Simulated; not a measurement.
# SnO under changes of volume

One of the cells (17.769 Å³/atom); the others are scaled copies at fixed shape and fractional positions:

```
Sn O
1.0
     3.81370    0.00000    0.00000
     0.00000    3.81370    0.00000
     0.00000    0.00000    4.88691
Sn O
2 2
Direct
  0.50000 0.00000 0.76463
  0.00000 0.50000 0.23537
  0.00000 0.00000 0.00000
  0.50000 0.50000 0.00000
```

The cell is a database's computed one.

| Quantity | Value |
| --- | --- |
| Program | unnamed code |
| Functional | r2SCAN |
| Potentials or basis | all-electron LAPW, scalar-relativistic |
| Cutoff | 318 eV (chosen from the basis error) |
| Basis error allowed | 0.002 eV/atom |
| k mesh | 7 × 7 × 6 |
| Occupations | fermi-dirac, width 0.05 eV |
| Spin | no spin polarisation |

```tsv
volume (Å³/atom)	energy over the lowest point (meV/atom)	pressure (GPa)	gap on the mesh (eV)	largest force (eV/Å)
16.703	?	?	?	?
17.058	7.22	3.9	0.32	0.473
17.414	1.22	1.6	0.41	0.159
17.769	0.00	-0.4	0.50	0.131
18.125	3.01	-2.3	0.58	0.400
18.480	9.91	-3.9	0.65	0.650
18.835	20.25	-5.4	0.73	0.882
```

Q: What does the run at 16.703 Å³/atom give?

A: Energy over the lowest point 18.56 meV/atom; pressure 6.4 GPa; gap on the mesh 0.23 eV; largest force 0.813 eV/Å.

Worked out: A Birch-Murnaghan fit of order 3 (a polynomial in V^(-2/3)) to the other rows has its minimum at 17.69 Å³/atom with B0 = V·E''(V) = 98 GPa and B' = 4.1 at fixed shape and positions, which overstates the stiffness. It gives 18.45 meV/atom at 16.703 Å³/atom, against the run's 18.56, and -dE/dV = 6.3 GPa, against 6.4. A straight line through the other rows of the gap, of slope 4.11 eV per unit of ln V, extrapolates to 0.24 eV, against the run's 0.23.

Energies are extrapolated to zero smearing.

Caveats: spin-orbit coupling is left out, which moves the levels of the heavy elements; an odd mesh through Γ misses points on the zone boundary, where band edges often lie.

Cost: 7 timed runs behind this (r2SCAN single point; inputs of 4 atoms) took 19 to 23 s of wall time each (median 21 s), on 2 threads of AMD EPYC 7R43 (Zen 3). Launch command: `dft run input.yaml --threads 2 --pin off --max-ram 8192MiB --backend cpu --events-out ev --progress --plain --runs-dir out`. The hosts were shared, so the times are rough. The program was a development build.
